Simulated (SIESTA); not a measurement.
SiO2:

```
Si O
1.0
     5.06052    0.00000    0.00000
    -2.53026    4.38254    0.00000
     0.00000    0.00000    5.54135
Si O
3 6
Cartesian
  2.5303 0.0000 0.0000
  1.2651 2.1913 3.6942
  -1.2651 2.1913 1.8471
  -0.9468 3.4683 0.9236
  0.0000 1.8284 2.7707
  1.5835 0.9142 4.6178
  3.4770 0.9142 0.9236
  2.5303 2.5541 2.7707
  0.9468 3.4683 4.6178
```

The cell comes from a database or a generator and needn't be the stable form of this composition.

Base run:

- Program: SIESTA 5.4.2
- Functional: LDA
- Potentials or basis: PseudoDojo 0.4 standard (LDA files)
- Basis: DZP (energy shift 0.003 Ry)
- Grid cutoff: 800 Ry
- Energy shift: 0.003 Ry
- k mesh: 6 × 6 × 5
- Occupations: fermi-dirac, width 0.05 eV
- Spin: no spin polarisation

Its results: band gap on the k mesh 5.69 eV, indirect (least direct gap 5.90 eV); pressure -0.4 GPa; largest force 0.270 eV/Å.

**Question.** The run is repeated on the same cell with these changes: functional from LDA to PBEsol; potentials or basis from PseudoDojo 0.4 standard (LDA files) to PseudoDojo 0.4 standard (PBEsol files). What comes out?

**Answer.** Band gap on the k mesh 5.78 eV, indirect (least direct gap 5.99 eV); pressure 4.5 GPa; largest force 0.497 eV/Å.

Caveats: the basis of atomic orbitals isn't converged, which shifts pressures, moduli and gaps.

Not every run made on this cell is shown here.

Wall-clock times with 9 atoms in the input: LDA band structure, 98 s; PBEsol band structure, 1.7 min. They ran on one thread of Arm Neoverse V1. Launch command of the longer: `siesta < SiO2.fdf > SiO2.out 2>&1`. The times give a sense of scale, and aren't a controlled comparison. The hosts were shared, so the times are rough.
